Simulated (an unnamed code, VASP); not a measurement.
## InGaAs2 in VASP and in the unnamed code

```
In As Ga
1.0
     4.16790    0.00000    0.00000
     0.00000    4.16790    0.00000
     0.00000    0.00000    5.88157
In As Ga
1 2 1
Cartesian
  0.0000 0.0000 2.9408
  0.0000 2.0839 1.3617
  2.0839 0.0000 4.5198
  2.0839 2.0839 0.0000
```

Change from the starting cell: volume scaled by 0.96.

Alike in both runs: task single point; functional PBE; k mesh 6 × 6 × 5; occupations fermi-dirac, width 0.05 eV; no spin polarisation.

|  | VASP | unnamed code |
| --- | --- | --- |
| version | VASP 6.6.1 | unnamed code |
| potentials or method | VASP PAW PBE potentials, release 64 (In_d, As, Ga_d) | unnamed-code PAW |
| plane-wave cutoff (eV) | 520 | 420 |
| valence electrons in the cell | 36 | 56 |

The unnamed code gave:

| Item | Value |
| --- | --- |
| gap on the k mesh at the Fermi level (eV) | none |
| pressure (GPa) | 2.4 |
| largest component of the traceless stress (GPa) | 0.22 |
| rms of the force components (eV/Å) | 0.042 |

Problem. Estimate VASP's values.

Solution. gap on the k mesh at the Fermi level (eV): none; pressure (GPa): 2.5; largest component of the traceless stress (GPa): 0.22; rms of the force components (eV/Å): 0.039.

Atom by atom the forces differ by 0.003 eV/Å (rms over components). A gap of «none» marks a metal or a gap that the smearing closes. The two sets of potentials don't hold the same shells in valence.

How long it took:

|  | VASP | unnamed code |
| --- | --- | --- |
| wall time | not given | 2.3 s |
| run on | 1 core | 2 threads |
| processor | Intel Xeon 6975P-C (Granite Rapids) | Intel Xeon Platinum 8581C (Emerald Rapids) |
| launch command | `mpirun -np 1 vasp_std > vasp.out` | `dft run input.yaml --threads 2 --pin off --max-ram 5120MiB --backend cpu --events-out ev --progress --plain --runs-dir out` |

Each time is that of a single run on a host shared with other jobs, which can slow it. A run may also have computed things that aren't shown. The unnamed code was a development build. These times show the scale of the cost.
